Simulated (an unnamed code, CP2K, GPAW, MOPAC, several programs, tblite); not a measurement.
BaS2 (C2/c) from semi-empirical methods to plane-wave DFT

BaS2 (started from an entry of an open crystallographic database), relaxed with r2SCAN in the unnamed code, was computed with several methods. It is monoclinic, C2/c (No. 15); a = 9.354 Å, b = 4.786 Å, c = 9.071 Å, β = 118.3° in the conventional setting, 29.81 Å³ an atom. Ba has 8 S at 3.17–3.26 Å; S has 1 S at 2.11 Å and 4 Ba at 3.17–3.26 Å. The values are computed, spin-unpolarised, and not measurements.

```cif
data_structure
_symmetry_space_group_name_H-M 'C2/c'
_symmetry_Int_Tables_number 15
_cell_length_a 9.3545
_cell_length_b 4.7862
_cell_length_c 9.0715
_cell_angle_alpha 90.000
_cell_angle_beta 118.281
_cell_angle_gamma 90.000
_cell_volume 357.67
loop_
_atom_site_label
_atom_site_type_symbol
_atom_site_symmetry_multiplicity
_atom_site_Wyckoff_symbol
_atom_site_fract_x
_atom_site_fract_y
_atom_site_fract_z
_atom_site_occupancy
Ba1 Ba 4 e 0.00000 0.14315 0.75000 1
S1 S 8 f 0.66138 0.85311 0.52106 1
```

Gaps and times are for a single point on this cell; volume and bulk modulus come from each method's own relaxation or energy curve at fixed shape, which is too stiff where a cell has free coordinates or axes. Times are rough, from shared hosts (Arm Neoverse V1), and each method has its own mesh and cell size. A dagger marks a closed or tiny gap in a crystal that DFT finds insulating: a failure of the method or a wrong SCF state. A double dagger marks a value from a curve with shape and coordinates held. PM6 (MOPAC), PM7 (MOPAC), GFN2-xTB (tblite) treat a cluster of cells at its zone centre, which samples few k points: where these miss a band edge, the gap comes out too large for that reason alone. Gaps from k meshes are read at a limited set of points (mesh, symmetry points, PBE's band edges), so each method's own least gap may be somewhat smaller. xTB and the PM methods were fitted mostly to molecules, and can miss a solid's gap by electronvolts. Minimal bases can be far off for gaps. GLLB-SC's gap includes the derivative discontinuity. d marks a direct gap, i an indirect one (no mark: not told apart), a dash a value that wasn't computed or didn't pass its checks.

```
                              method              kind  gap (eV)  own volume (Å³/atom)  bulk modulus (GPa)  atoms computed  processor time
light PBE (260 eV and a coarse mesh)  light plane-wave    1.64 i                30.41‡                 42‡               6           1.9 s
                         PM7 (MOPAC)    semi-empirical      5.09                     –                   –              24               –
                   GFN2-xTB (tblite)     tight binding     0.03†                     –                   –              24               –
                      PBE/SZV (CP2K)       small basis    0.83 i                     –                   –               6               –
                         PM6 (MOPAC)    semi-empirical      3.08                     –                   –              24               –
                                 PBE         semilocal    1.63 i                 29.97                 43‡               6            15 s
                     PBE/DZVP (CP2K)       small basis    1.55 i                30.59‡                 43‡               6               –
                              r2SCAN         semilocal    1.95 i                 29.81                 46‡               6            36 s
                      GLLB-SC (GPAW)   model potential      3.11                     –                   –               6               –
```

Against r2SCAN (1.95 eV) and with closed or daggered gaps left aside, the nearest gap at the points sampled is that of light PBE (260 eV and a coarse mesh) (-0.31 eV) and the farthest that of PM7 (MOPAC) (+3.14 eV). r2SCAN is only a yardstick of convenience: semilocal gaps usually lie below measured ones, which GLLB-SC and hybrids aim to mend.

Volumes against r2SCAN's: PBE +0.5 %.

Runs without a result: GFN1-xTB (tblite) (single point).

The runs are scalar-relativistic, without spin-orbit coupling.
